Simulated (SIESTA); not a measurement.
**NbAgO3 under changes of volume**

One of the cells (13.032 Å³/atom); the others are scaled copies at fixed shape and fractional positions:

```
Ag Nb O
1.0
     4.02399    0.00000    0.00000
     0.00000    4.02399    0.00000
     0.00000    0.00000    4.02399
Ag Nb O
1 1 3
Direct
  0.50000 0.50000 0.50000
  0.00000 0.00000 0.00000
  0.00000 0.00000 0.50000
  0.00000 0.50000 0.00000
  0.50000 0.00000 0.00000
```

The cell comes from a database or a generator and needn't be the stable form of this composition.

| Property | Result |
| --- | --- |
| Program | SIESTA 5.4.2 |
| Functional | PBEsol |
| Potentials or basis | PseudoDojo 0.4 standard (PBEsol files) |
| Basis | DZP (energy shift 0.003 Ry; two zetas on semicore shells) |
| Grid cutoff | 800 Ry |
| Energy shift | 0.003 Ry |
| k mesh | 5 × 5 × 5 |
| Occupations | fermi-dirac, width 0.05 eV |
| Spin | no spin polarisation |

```csv
volume (Å³/atom),energy over the lowest point (meV/atom),pressure (GPa),gap on the mesh (eV)
12.250,6.15,6.1,1.33
12.510,0.00,1.5,1.31
12.771,1.03,-2.7,1.28
13.032,8.31,-6.2,1.26
13.292,21.25,-9.6,1.24
13.553,?,?,?
13.814,61.47,-15.1,1.19
```

Task: What does the run at 13.553 Å³/atom give?

Result: Energy over the lowest point 39.14 meV/atom; pressure -12.4 GPa; gap on the mesh 1.21 eV.

Worked out: A Birch-Murnaghan fit of order 3 (a polynomial in V^(-2/3)) to the other rows has its minimum at 12.60 Å³/atom with B0 = V·E''(V) = 203 GPa and B' = 4.9. It gives 39.15 meV/atom at 13.553 Å³/atom, against the run's 39.14, and -dE/dV = -12.4 GPa, against -12.4. A straight line through the other rows of the gap, of slope -1.16 eV per unit of ln V, gives 1.21 eV, against the run's 1.21.

Energies are extrapolated to zero smearing.

Caveats: short orbitals over semicore shells can move pressures by several GPa; an odd mesh through Γ misses points on the zone boundary, where band edges often lie; the basis of atomic orbitals isn't converged, which shifts pressures, moduli and gaps. Spin-orbit coupling on Ag, Nb is left out.

Timing: 7 timed runs behind this (PBEsol single point; inputs of 5 atoms) took 90 s to 1.8 min of wall time each (median 99 s), on one thread of Arm Neoverse V1. Launch command of the longest: `siesta < NbAgO3.fdf > NbAgO3.out 2>&1`. The hosts were shared, so the times are rough.
